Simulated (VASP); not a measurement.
# AlPt (Pm-3m) in VASP: a series of runs

The runs below take AlPt through density of states, equation of state, with LDA, PBEsol.

Everything below comes from runs of VASP 6.6.1. Logs are shortened: lines on timing, memory, paths and dates and some standing lists are left out, and cuts for length are marked.

### Step 1. The structure

It takes space group Pm-3m (No. 221, cubic). Conventional cell: a = 3.092 Å, b = 3.092 Å, c = 3.092 Å, α = 90.00°, β = 90.00°, γ = 90.00°. Pt (site symmetry m-3m) has 8 Al at 2.68 Å as nearest neighbours. Around Al (site symmetry m-3m) lie 8 Pt at 2.68 Å.

Measurements of this composition are mostly on another form, of space group No. 198.

### Step 2. Density of states, LDA

run.py reads:

```python
from ase.calculators.vasp import Vasp
from ase.dft.dos import DOS
from ase.spacegroup import crystal

atoms = crystal(
    ['Pt', 'Al'],
    basis=[[0.5, 0.5, 0.5], [0.0, 0.0, 0.0]],
    spacegroup=221,
    setting=1,
    cellpar=[3.091546, 3.091546, 3.091546, 90.0, 90.0, 90.0],
    primitive_cell=True,
)
calc = Vasp(
    directory='calc',
    xc='lda',
    pp='LDA',
    setups='recommended',
    prec='Accurate',
    encut=520,
    ediff=1e-07,
    ismear=0,
    sigma=0.05,
    lreal=False,
    lasph=True,
    nelm=100,
    algo='Normal',
    isif=2,
    lwave=False,
    lcharg=False,
    lmaxmix=4,
    lorbit=10,
    kpts=[9, 9, 9],
    gamma=True,
    nbands=14,
)
atoms.calc = calc

print('energy (eV):', atoms.get_potential_energy())
print('free energy (eV):', atoms.get_potential_energy(force_consistent=True))
print('forces (eV/A):')
print(atoms.get_forces())
print('stress (eV/A^3, Voigt):', atoms.get_stress())
print('Fermi level (eV):', calc.get_fermi_level())
dos = DOS(calc, width=0.1, window=(-10, 10), npts=201)
print('E - E_F (eV), DOS (1/eV)')
for e, g in zip(dos.get_energies(), dos.get_dos()):
    print(f'{e:8.3f} {g:10.4f}')
```

Potentials or basis: VASP PAW LDA potentials, release 64 (Pt, Al).

Command:

```sh
$ python run.py
```

Log:

```text
energy (eV): -13.55572827
free energy (eV): -13.55654071
forces (eV/A):
[[0. 0. 0.]
 [0. 0. 0.]]
stress (eV/A^3, Voigt): [ 0.05819689  0.05819689  0.05819689 -0.         -0.         -0.        ]
Fermi level (eV): 10.49142079
E - E_F (eV), DOS (1/eV)
 -10.000     0.0564
  -9.900     0.0128
  -9.800     0.1191
  -9.700     0.1987
  -9.600     0.3401
  -9.500     0.4456
[... 193 lines left out ...]
   9.900     0.2172
  10.000     0.6662
```

Wall time 5.6 s (1 thread of Intel Xeon 6975P-C (Granite Rapids), shared host); peak memory 0.13 GiB.

What came out:

| Item | Value |
| --- | --- |
| Free energy | -13.5565 eV |
| Pressure | -9.3 GPa |
| Band gap on the k mesh | none (metal or under the smearing width) |
| Valence electrons inside the program's atomic spheres | Pt 9.49; Al 0.73 |

States per cell in windows of 1 eV (zero at the Fermi level; states under -8 eV left out):
```csv
from (eV),total,Pt1_d,Pt1_p,Al2_p,Pt1_s,Al2_s,Al2_d
-8.0,0.92,0.29,0.05,0.02,0.08,0.13,0.00
-7.0,0.68,0.27,0.04,0.03,0.05,0.06,0.00
-6.0,2.07,1.24,0.07,0.09,0.12,0.02,0.00
-5.0,2.13,1.60,0.07,0.06,0.02,0.00,0.00
-4.0,3.28,2.61,0.10,0.07,0.05,0.01,0.00
-3.0,1.54,1.20,0.08,0.02,0.02,0.01,0.00
-2.0,0.46,0.30,0.05,0.01,0.02,0.00,0.00
-1.0,0.92,0.59,0.06,0.04,0.07,0.01,0.00
0.0,0.59,0.26,0.07,0.04,0.04,0.02,0.00
1.0,0.61,0.17,0.08,0.04,0.08,0.05,0.00
2.0,0.85,0.20,0.11,0.04,0.12,0.10,0.00
3.0,0.76,0.17,0.09,0.07,0.06,0.10,0.00
4.0,0.99,0.19,0.15,0.11,0.06,0.09,0.00
5.0,0.76,0.13,0.09,0.10,0.06,0.02,0.00
6.0,1.13,0.23,0.09,0.18,0.07,0.02,0.00
7.0,1.18,0.15,0.14,0.18,0.04,0.03,0.00
```

The run has no spin-orbit coupling, so splittings on Pt are missing.

### Step 3. Equation of state, PBEsol, 13.76 Å³/atom (a relaxed cell with its volume scaled by 0.96)

INCAR reads:

```
ALGO = Normal
EDIFF = 1E-7
ENCUT = 520
GGA = PS
ISIF = 2
ISMEAR = -1
LASPH = True
LCHARG = False
LREAL = False
LWAVE = False
NELM = 80
PREC = Accurate
SIGMA = 0.05
```

KPOINTS reads:

```
k-points
0
Gamma
  8 8 8
```

POSCAR reads:

```
AlPt                                    
1.0
    3.0191207010      0.0000000000      0.0000000000
    0.0000000000      3.0191207010      0.0000000000
   -0.0000000000      0.0000000000      3.0191207010
  Pt              Al            
     1     1
Direct
     0.5000000000000000    0.5000000000000000    0.5000000000000000
     0.0000000000000000    0.0000000000000000    0.0000000000000000
```

Potentials or basis: VASP PAW PBE potentials, release 64 (Pt, Al).

Command:

```sh
$ cat potpaw_PBE.64/Pt/POTCAR potpaw_PBE.64/Al/POTCAR > POTCAR
$ mpirun -np 1 vasp_std > vasp.out
```

OUTCAR:

```text
EDIFF = 1E-7
   ENCUT = 520
   GGA = PS
   ISIF = 2
   ISMEAR = -1
   LASPH = True
   LREAL = False
   NELM = 80
   PREC = Accurate

 ion  position               nearest neighbor table
   1  0.500  0.500  0.500-   2 2.61   2 2.61   2 2.61   2 2.61   2 2.61   2 2.61   2 2.61   2 2.61

   2  0.000  0.000  0.000-   1 2.61   1 2.61   1 2.61   1 2.61   1 2.61   1 2.61   1 2.61   1 2.61

  LATTYP: Found a simple cubic cell.
 ALAT       =     3.0191207010

  Lattice vectors:

 A1 = (   3.0191207010,   0.0000000000,   0.0000000000)
 A2 = (   0.0000000000,   3.0191207010,   0.0000000000)
 A3 = (   0.0000000000,   0.0000000000,   3.0191207010)

Analysis of symmetry for initial positions (statically):
=====================================================================
 Subroutine PRICEL returns:
 Original cell was already a primitive cell.

 Routine SETGRP: Setting up the symmetry group for a
 simple cubic supercell.

 Subroutine GETGRP returns: Found 48 space group operations
 (whereof 48 operations were pure point group operations)
 out of a pool of 48 trial point group operations.

The static configuration has the point symmetry O_h .

Analysis of symmetry for dynamics (positions and initial velocities):
=====================================================================
 Subroutine PRICEL returns:
 Original cell was already a primitive cell.

 Routine SETGRP: Setting up the symmetry group for a
 simple cubic supercell.

 Subroutine GETGRP returns: Found 48 space group operations
 (whereof 48 operations were pure point group operations)
 out of a pool of 48 trial point group operations.

The dynamic configuration has the point symmetry O_h .

 Subroutine INISYM returns: Found 48 space group operations
 (whereof 48 operations are pure point group operations),
 and found     1 'primitive' translations

----------------------------------------------------------------------------------------

                                     Primitive cell

  volume of cell :      27.5196

  direct lattice vectors                    reciprocal lattice vectors
     3.019120701  0.000000000  0.000000000     0.331222266  0.000000000  0.000000000
     0.000000000  3.019120701  0.000000000     0.000000000  0.331222266  0.000000000
     0.000000000  0.000000000  3.019120701     0.000000000  0.000000000  0.331222266

  length of vectors
     3.019120701  3.019120701  3.019120701     0.331222266  0.331222266  0.331222266

  position of ions in fractional coordinates (direct lattice)
     0.500000000  0.500000000  0.500000000
     0.000000000  0.000000000  0.000000000

  ion indices of the primitive-cell ions
   primitive index   ion index
                 1           1
                 2           2

----------------------------------------------------------------------------------------

 KPOINTS: k-points

Automatic generation of k-mesh.
 Grid dimensions read from file:
 generate k-points for:    8    8    8

 Generating k-lattice:

  Cartesian coordinates                     Fractional coordinates (reciprocal lattice)
     0.041402783  0.000000000  0.000000000     0.125000000  0.000000000  0.000000000
     0.000000000  0.041402783  0.000000000     0.000000000  0.125000000  0.000000000
     0.000000000  0.000000000  0.041402783     0.000000000  0.000000000  0.125000000

  Length of vectors
     0.041402783  0.041402783  0.041402783

  Shift w.r.t. Gamma in fractional coordinates (k-lattice)
     0.000000000  0.000000000  0.000000000

 Subroutine IBZKPT returns following result:
 ===========================================

 Found     35 irreducible k-points:

 Following reciprocal coordinates:
            Coordinates               Weight
  0.000000  0.000000  0.000000      1.000000
  0.125000  0.000000  0.000000      6.000000
  0.250000  0.000000  0.000000      6.000000
  0.375000  0.000000  0.000000      6.000000
  0.500000  0.000000  0.000000      3.000000
  0.125000  0.125000  0.000000     12.000000
[... 16 lines left out ...]
  0.375000  0.375000  0.125000     24.000000
  0.500000  0.375000  0.125000     24.000000
 [... further k-points ...]
   k-points           NKPTS =     35   k-points in BZ     NKDIM =     35   number of bands    NBANDS=     10
   number of dos      NEDOS =    301   number of ions     NIONS =      2
   total plane-waves  NPLWV =  13824
   dimension x,y,z NGX =    24 NGY =   24 NGZ =   24
   dimension x,y,z NGXF=    48 NGYF=   48 NGZF=   48
   ions per type =               1   1
   NGX,Y,Z   is equivalent  to a cutoff of  13.22, 13.22, 13.22 a.u.
   NGXF,Y,Z  is equivalent  to a cutoff of  26.43, 26.43, 26.43 a.u.
 SYSTEM =  unknown system
   PREC   = accura    normal or accurate (medium, high low for compatibility)
   ISTART =      0    job   : 0-new  1-cont  2-samecut
   ICHARG =      2    charge: 1-file 2-atom 10-const
   ISPIN  =      1    spin polarized calculation?
   LNONCOLLINEAR =      F non collinear calculations
   LSORBIT =      F    spin-orbit coupling
   LASPH  =      T    aspherical Exc in radial PAW
   ENCUT  =  520.0 eV  38.22 Ry    6.18 a.u.   5.61  5.61  5.61*2*pi/ulx,y,z
   NELM   =     80;   NELMIN=  2; NELMDL= -5     # of ELM steps
   EDIFF  = 0.1E-06   stopping-criterion for ELM
   LREAL  =      F    real-space projection
   EDIFFG = 0.1E-05   stopping-criterion for IOM
   NSW    =      0    number of steps for IOM
   IBRION =     -1    ionic relax: 0-MD 1-quasi-New 2-CG
   NFREE  =      0    steps in history (QN), initial steepest desc. (CG)
   ISIF   =      2    stress and relaxation
   ISYM   =      2    0-nonsym 1-usesym 2-fastsym
   POTIM  = 0.5000    time-step for ionic-motion
   TEBEG  =    0.0;   TEEND  =   0.0 temperature during run
   PSTRESS=    0.0 pullay stress
   NELECT =      13.0000    total number of electrons
   NUPDOWN=      -1.0000    fix difference up-down
   EMIN   =  10.00;   EMAX   =-10.00  energy-range for DOS
   EFERMI =   0.00;   METHOD = LEGACY
   ISMEAR =    -1;   SIGMA  =   0.05  broadening in eV -4-tet -1-fermi 0-gaus
   EFERMI_NEDOS =   21; number of points for ismear=-14 and -15
   IALGO  =     38    algorithm
   IMIX   =      4    mixing-type and parameters
     AMIX     =   0.40;   BMIX     =  1.00
     AMIX_MAG =   1.60;   BMIX_MAG =  1.00
  volume/ion in A,a.u.               =      13.76        92.86
  Fermi-wavevector in a.u.,A,eV,Ry     =   1.274996  2.409393 22.117830  1.625615
  Thomas-Fermi vector in A             =   2.407733
   LORBIT       =      0    0 simple, 1 ext, 2 COOP (PROOUT), +10 PAW based schemes
   GGA     = PS    functional components
   LHFCALC =     F    Hartree Fock is set to
   AEXX    =    0.0000 exact exchange contribution
   IVDW    =     0    specifies the selected vdW correction
   LEPSILON=     F    determine dielectric tensor
   LRPA    =     F    only Hartree local field effects (RPA)
 non-spin polarized calculation
  energy-cutoff  :      520.00
  volume of cell :       27.52
 maximum number of plane-waves:       768
 NGX is ok and might be reduce to    24
   NGX = 11   NGY = 11   NGZ = 11

 number of electron      13.0000003 magnetization

 Free energy of the ion-electron system (eV)
  ---------------------------------------------------
  ext. energy  EPLUGINS =         0.00000000
  ---------------------------------------------------
  free energy    TOTEN  =       -12.90156238 eV

  energy without entropy =      -12.89388135  energy(sigma->0) =      -12.89772187

 E-fermi :  11.7771     XC(G=0): -12.5559

 val. band max:       11.7470759591   @ k =   0.3750   0.3750   0.1250
 cond. band min:      11.8589356363   @ k =   0.3750   0.2500   0.1250
 fundamental gap:      0.1118596772
 Fermi energy:        11.7770930706

 k-point     1 :       0.0000    0.0000    0.0000
  band No.  band energies     occupation
      1      -0.4750      2.00000
      2       5.6128      2.00000
      3       5.6128      2.00000
      4       8.9512      2.00000
      5       8.9512      2.00000
      6       8.9512      2.00000
      7      15.7396      0.00000
      8      15.7396      0.00000
      9      15.7396      0.00000
     10      21.0629      0.00000
[... 287 lines left out ...]
 k-point    24 :       0.5000    0.3750    0.1250
  band No.  band energies     occupation
      1       3.8172      2.00000
      2       5.5823      2.00000
      3       6.6298      2.00000
      4       7.0489      2.00000
      5       8.5333      2.00000
      6       9.3828      2.00000
      7      10.8173      2.00000
      8      14.0937      0.00000
      9      15.8832      0.00000
     10      19.4810      0.00000

 [... further k-points ...]

------------------------ aborting loop because EDIFF is reached ----------------------------------------

  FORCE on cell =-STRESS in cart. coord.  units (eV):
  Direction    XX          YY          ZZ          XY          YZ          ZX
  --------------------------------------------------------------------------------------
  -------------------------------------------------------------------------------------
  Total        1.5461015      1.5461015      1.5461015     -0.0000000     -0.0000000      0.0000000
  in kB       90.0134002     90.0134002     90.0134002     -0.0000000     -0.0000000      0.0000000
  external PRESSURE =      90.0134002 kB  Pullay stress =       0.0000000 kB

 VOLUME and BASIS-vectors are now :
 -----------------------------------------------------------------------------
  energy-cutoff  :      520.00
  volume of cell :       27.52
      direct lattice vectors                 reciprocal lattice vectors
     3.019120701  0.000000000  0.000000000     0.331222266  0.000000000  0.000000000
     0.000000000  3.019120701  0.000000000     0.000000000  0.331222266  0.000000000
     0.000000000  0.000000000  3.019120701     0.000000000  0.000000000  0.331222266

 POSITION                                       TOTAL-FORCE (eV/Angst)
 -----------------------------------------------------------------------------------
      1.50956      1.50956      1.50956         0.000000      0.000000      0.000000
      0.00000      0.00000      0.00000         0.000000      0.000000      0.000000
 -----------------------------------------------------------------------------------
    total drift:                                0.000000     -0.000000     -0.000000

  FREE ENERGIE OF THE ION-ELECTRON SYSTEM (eV)
  ---------------------------------------------------
  free  energy   TOTEN  =       -12.9015623772 eV

  energy  without entropy=      -12.8938813536  energy(sigma->0) =      -12.89772187
```

OSZICAR:

```text
N       E                     dE             d eps       ncg     rms          rms(c)
DAV:   1     0.453095964992E+02    0.45310E+02   -0.57616E+03   740   0.108E+03
DAV:   2    -0.121288803540E+02   -0.57438E+02   -0.54391E+02   766   0.200E+02
DAV:   3    -0.135062827049E+02   -0.13774E+01   -0.13558E+01   840   0.290E+01
DAV:   4    -0.135151259754E+02   -0.88433E-02   -0.88398E-02   792   0.283E+00
DAV:   5    -0.135152072478E+02   -0.81272E-04   -0.81272E-04   800   0.274E-01    0.126E+01
DAV:   6    -0.129761238843E+02    0.53908E+00   -0.27593E+00   710   0.149E+01    0.479E+00
DAV:   7    -0.129230472962E+02    0.53077E-01   -0.58092E-02   714   0.228E+00    0.277E+00
DAV:   8    -0.129016477667E+02    0.21400E-01   -0.16966E-02   736   0.108E+00    0.251E-01
DAV:   9    -0.129015685750E+02    0.79192E-04   -0.54271E-04   776   0.204E-01    0.905E-02
DAV:  10    -0.129015632041E+02    0.53710E-05   -0.62845E-05   748   0.846E-02    0.113E-02
DAV:  11    -0.129015625552E+02    0.64883E-06   -0.79330E-07   780   0.939E-03    0.341E-03
DAV:  12    -0.129015624093E+02    0.14594E-06   -0.78536E-08   402   0.207E-03    0.691E-04
DAV:  13    -0.129015623772E+02    0.32054E-07   -0.13139E-08   382   0.103E-03
   1 F= -.12901562E+02 E0= -.12897722E+02  d E =-.768102E-02
```

stdout:

```text
POSCAR found type information on POSCAR PtAl
 POSCAR found :  2 types and       2 ions
 scaLAPACK will be used
 -----------------------------------------------------------------------------
|                                                                             |
|                                                                             |
|     You enforced a specific xc type in the INCAR file but a different       |
|     I HOPE YOU KNOW WHAT YOU ARE DOING!                                     |
|                                                                             |
 -----------------------------------------------------------------------------

 LDA part: xc-table for (Slater+PW92), standard interpolation
 POSCAR, INCAR and KPOINTS ok, starting setup
 FFT: planning ... GRIDC
 FFT: planning ... GRID_SOFT
 FFT: planning ... GRID
 WAVECAR not read
 entering main loop
```

Run time: 5.5 s. Hardware: 1 thread of Intel Xeon Platinum 8375C at 2.90GHz (Ice Lake), shared host; peak memory 0.14 GiB.

Results:

```
Free energy            : -12.9016 eV
Pressure               : 9.0 GPa
Band gap on the k mesh : none (metal or under the smearing width)
```

Caveat: the PAW data sets were made with another functional, which shifts forces and pressure a little.

[end of part 1 of 2]
